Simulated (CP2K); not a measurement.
**SiRu under changes of volume**

One of the cells (12.399 Å³/atom); the others are scaled copies at fixed shape and fractional positions:

```
Ru Si
1.0
     2.91612    0.00000    0.00000
     0.00000    2.91612    0.00000
     0.00000    0.00000    2.91612
Ru Si
1 1
Direct
  0.00000 0.00000 0.00000
  0.50000 0.50000 0.50000
```

The cell comes from a database or a generator and needn't be the stable form of this composition.

```yaml
Program: CP2K 2026.2
Functional: r2SCAN
Potentials_or_basis: POTENTIAL_UZH Ru GTH-SCAN-q16, Si GTH-SCAN-q4; TZVP-MOLOPT-SCAN-GTH basis
Density_cutoff: 9184 eV
k_mesh: 9 × 9 × 9
Occupations: fermi-dirac, width 0.05 eV
Spin: no spin polarisation
```

| volume (Å³/atom) | energy over the lowest point (meV/atom) | pressure (GPa) |
| --- | --- | --- |
| 11.655 | 99.32 | 31.6 |
| 11.903 | 57.10 | 23.1 |
| 12.151 | ? | ? |
| 12.399 | 8.71 | 8.7 |
| 12.647 | 0.10 | 2.6 |
| 12.895 | 0.00 | -2.8 |
| 13.143 | 8.21 | -7.7 |

Q: What does the run at 12.151 Å³/atom give?

A: Energy over the lowest point 27.32 meV/atom; pressure 15.5 GPa.

Worked out: A Birch-Murnaghan fit of order 3 (a polynomial in V^(-2/3)) to the other rows has its minimum at 12.77 Å³/atom with B0 = V·E''(V) = 279 GPa and B' = 4.8. It gives 27.37 meV/atom at 12.151 Å³/atom, against the run's 27.32, and -dE/dV = 15.5 GPa, against 15.5.

Energies are extrapolated to zero smearing.

Caveats: the basis of atomic orbitals isn't converged, which shifts pressures, moduli and gaps.

Run times: 7 timed runs behind this (r2SCAN single point; inputs of 2 atoms) took 2.6 to 3.5 min of wall time each (median 2.9 min), on one thread of Intel Xeon Platinum 8259CL (Skylake/Cascade Lake). Launch command: `OMP_NUM_THREADS=1 cp2k.psmp -i siru_eos.inp -o siru_eos.out`. The hosts were shared, so the times are rough.
